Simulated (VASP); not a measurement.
A run of VASP 6.6.1:

The input INCAR:

```
SYSTEM = ErGa2
PREC = Accurate
ENCUT = 520
EDIFF = 1E-7
ISMEAR = -1
SIGMA = 0.05
LREAL = .False.
LASPH = .True.
NELM = 150
ALGO = Normal
ISIF = 2
LWAVE = .False.
LCHARG = .False.
ISPIN = 2
MAGMOM = 3 0 0
LORBIT = 11
LMAXMIX = 6
GGA = PE
NBANDS = 35
```

Contents of KPOINTS:

```
regular mesh
0
Gamma
  7 7 7
  0 0 0
```

File POSCAR:

```
ErGa2
1.0
    4.2300000000      0.0000000000      0.0000000000
   -2.1150000000      3.6632874580      0.0000000000
    0.0000000000      0.0000000000      4.0000000000
Er Ga
1 2
Direct
    0.0000000000      0.0000000000      0.0000000000
    0.6666666667      0.3333333333      0.5000000000
    0.3333333333      0.6666666667      0.5000000000
```

Potentials or basis: VASP PAW PBE potentials, release 64 (Er, Ga_d).

The run is started by

```console
$ cat potpaw_PBE.64/Er/POTCAR potpaw_PBE.64/Ga_d/POTCAR > POTCAR
$ mpirun -np 1 vasp_std > vasp.out
```

Hardware: 1 thread of Intel(R) Xeon(R) Platinum 8488C (Sapphire Rapids), on a shared host.

Problem. Estimate the wall time of this run.

Solution. It took 7 min on 1 thread of Intel(R) Xeon(R) Platinum 8488C (Sapphire Rapids) (shared host), peak memory 0.29 GiB. Counts: scf iterations 45, k points 32.
